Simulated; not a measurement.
Debugging a relaxation of cell and ions of LiIn, space group Fd-3m (the DFT code, driven from Python).

`vcrelax_liin.py`:
```python
"""Variable-cell relaxation of LiIn."""

import dft as az
from ase import Atoms
from ase.data import atomic_numbers
from ase.io import write
import numpy as np
from pymatgen.core import Structure
import spglib

def edges_and_angles(cell):
    cell = np.asarray(cell)
    a, b, c = np.linalg.norm(cell, axis=1)
    cosines = cell[1] @ cell[2] / (b * c), cell[0] @ cell[2] / (a * c), cell[0] @ cell[1] / (a * b)
    return (a, b, c, *np.degrees(np.arccos(cosines)))


def main() -> None:
    liin = (
        az.Lattice.fcc(6.786)
        .space_group(227, origin_choice=1)
        .atom("Li", (0.5, 0.0, 0.5))
        .atom("In", (0.0, 0.0, 0.5))
        .primitive()
    )

    # a pressure is positive in compression
    calc = (
        liin.calculation()
        .functional("pbesol")
        .pseudopotentials("paw")
        .basis(450)
        .occupations("cold", width=0.05)
        .relax(force_tolerance=0.02, max_steps=30, pressure=100 * az.kbar, stress_tolerance=0.1)
    )
    steps = []


    def follow(event):
        if event["event"] != "relax_step":
            return
        row = event["data"]
        steps.append(row)
        print(f"step {row['step']:3d}  E = {row['lagrangian_ev']:.5f} eV  largest force component = {row['allowed_force_max_ev_ang']:.4f} eV/A  P = {row['pressure_gpa']:.3f} GPa")


    result = calc.session().plan(threads=1).execute(on_event=follow)
    rep = result.report

    first, last = steps[0], steps[-1]
    symbols = [site.symbol for site in result.lattice.sites]
    print(f"energy gained {first['lagrangian_ev'] - last['lagrangian_ev']:.4f} eV in {len(steps) - 1} steps")
    for label, vectors in (("before", first["cell_ang"]), ("after", result.lattice.cell_ang)):
        print(label, "a b c (A) {:.4f} {:.4f} {:.4f}  angles {:.2f} {:.2f} {:.2f}".format(*edges_and_angles(vectors)), f" V = {abs(np.linalg.det(vectors)):.3f} A^3")
    print("final stress xx yy zz (GPa, compression positive):", np.round(np.diag(rep["stress_gpa"]), 3) + 0.0)

    fractions = [site.position_frac for site in result.lattice.sites]
    numbers = [atomic_numbers[s] for s in symbols]
    for tolerance in (1e-3, 1e-2, 1e-1):
        print(f"space group at {tolerance} A:", spglib.get_spacegroup((result.lattice.cell_ang, fractions, numbers), symprec=tolerance))

    relaxed = Atoms(symbols, positions=[site.position_ang for site in result.lattice.sites], cell=result.lattice.cell_ang, pbc=True)
    write("relaxed.extxyz", relaxed, format="extxyz")

    change = np.array(last["positions_ang"]) @ np.linalg.inv(last["cell_ang"]) - np.array(first["positions_ang"]) @ np.linalg.inv(first["cell_ang"])
    moved = np.linalg.norm(change @ np.array(last["cell_ang"]), axis=1)
    print("displacement within the cell, strain taken out (A):", " ".join(f"{s}:{d:.3f}" for s, d in zip(symbols, moved)))

    print("relaxed fractional positions")
    for site in result.lattice.sites:
        print(f"  {site.symbol:2s}", " ".join(f"{v % 1:8.5f}" for v in np.round(site.position_frac, 5)))

    print(f"free energy      {rep['free_energy_ev']:.5f} eV")
    print(f"per atom         {rep['free_energy_ev'] / len(result.lattice.sites):.5f} eV")
    print(f"SCF iterations   {rep['n_iterations']}  (converged: {rep['converged']})")

    final = Structure(result.lattice.cell_ang, [s.symbol for s in result.lattice.sites], [s.position_frac for s in result.lattice.sites])
    # count neighbours out to a fixed multiple of the shortest distance
    for index, (site, neighbours) in enumerate(zip(final, final.get_all_neighbors(5.5))):
        first = min(n.nn_distance for n in neighbours)
        shell = [n for n in neighbours if n.nn_distance < 1.2 * first]
        mean = sum(n.nn_distance for n in shell) / len(shell)
        print(f"atom {index} {site.specie.symbol}: {len(shell)} neighbours within 1.2 of the shortest distance, mean {mean:.3f} A")

    print("doubts on the final state:", rep["published_state_doubts"] or "none")
    print("warnings:", sorted({n["data"]["kind"] for n in result.notices if n["data"].get("severity") in ("warning", "doubt")}) or "none")


if __name__ == "__main__":
    main()
```

```console
$ python vcrelax_liin.py
Traceback (most recent call last):
  File "vcrelax_liin.py", line 90, in <module>
    main()
    ~~~~^^
  File "vcrelax_liin.py", line 47, in main
    result = calc.session().plan(threads=1).execute(on_event=follow)
             ~~~~~~~~~~~~^^
  ...
dft.errors.InputError: no k-points: add .kpoints(mesh), or .kpoints with spacing=, density= or length=, or points= for k-points listed one by one  [kpoints.mp_grid]
```
(Library frames cut from the traceback.)

Why does it end like this?

The fault: the k-points aren't stated. The change:

```diff
--- before
+++ after
@@ -32,2 +32,3 @@
         .basis(450)
+        .kpoints(6)
         .occupations("cold", width=0.05)
```

With that change:

```console
$ python vcrelax_liin.py
step   1  E = -11457.95292 eV  largest force component = 0.0000 eV/A  P = -0.496 GPa
step   2  E = -11457.74750 eV  largest force component = 0.0000 eV/A  P = 7.764 GPa
step   3  E = -11457.60770 eV  largest force component = 0.0000 eV/A  P = 10.745 GPa
step   4  E = -11457.64431 eV  largest force component = 0.0000 eV/A  P = 10.003 GPa
step   5  E = -11457.64332 eV  largest force component = 0.0000 eV/A  P = 9.988 GPa
energy gained -0.3096 eV in 4 steps
before a b c (A) 4.7984 4.7984 4.7984  angles 60.00 60.00 60.00  V = 78.123 A^3
after a b c (A) 4.5218 4.5218 4.5218  angles 60.00 60.00 60.00  V = 65.375 A^3
final stress xx yy zz (GPa, compression positive): [9.988 9.988 9.988]
space group at 0.001 A: Fd-3m (227)
space group at 0.01 A: Fd-3m (227)
space group at 0.1 A: Fd-3m (227)
displacement within the cell, strain taken out (A): Li:0.000 Li:0.000 In:0.000 In:0.000
relaxed fractional positions
  Li  0.00000  0.00000  0.00000
  Li  0.25000  0.25000  0.25000
  In  0.50000  0.50000  0.50000
  In  0.75000  0.75000  0.75000
free energy      -11457.64332 eV
per atom         -2864.41083 eV
SCF iterations   5  (converged: True)
atom 0 Li: 14 neighbours within 1.2 of the shortest distance, mean 2.953 A
atom 1 Li: 14 neighbours within 1.2 of the shortest distance, mean 2.953 A
atom 2 In: 14 neighbours within 1.2 of the shortest distance, mean 2.953 A
atom 3 In: 14 neighbours within 1.2 of the shortest distance, mean 2.953 A
doubts on the final state: none
warnings: none
```

`relaxed.extxyz`, as written:
```text
4
Lattice="3.7745396318231215e-16 3.197369525933327 3.197369525933327 3.197369525933327 1.785250957601989e-16 3.197369525933327 3.197369525933327 3.197369525933327 -1.366415516439723e-17" Properties=species:S:1:pos:R:3 pbc="T T T"
Li       6.39473905       6.39473905       6.39473905
Li       1.59868476       1.59868476       1.59868476
In       3.19736953       3.19736953       3.19736953
In       4.79605429       4.79605429       4.79605429
```

What to keep in mind:
- Total energies depend on the potentials; only differences at equal settings carry meaning.
- Forces vanish by symmetry, so the ions can't move, and the end may be a saddle.
- Part of the cell is held or a pressure is applied, so the end point needn't be the zero-pressure lattice.
- At a fixed pressure a relaxation lowers the enthalpy F + PV, while F alone can rise.
- The mesh is modest for a metal, so energies can be off by several to tens of meV an atom and pressures by half a GPa or more; differences at equal mesh fare better.
- Energies along a relaxation are free energies. Rows at an unchanged volume are solved on a plane-wave basis chosen afresh for that cell, so the energy jumps there and such rows are no steps of the walk.
- Edges and angles are those of the cell as typed, here a primitive one, not of the conventional cell.
- Symmetry holds the cell in this phase, whether or not it is the stable one at this pressure.
- The structure is a deposited one; some such entries were measured under pressure or heat, so a shift against it needn't be the functional's error alone.
- The whole script took 9.4 s on 1 thread of Arm Neoverse V1, on a shared host, peak memory 0.49 GiB.

(Lines on the test bed's own set-up are left out of the output.)
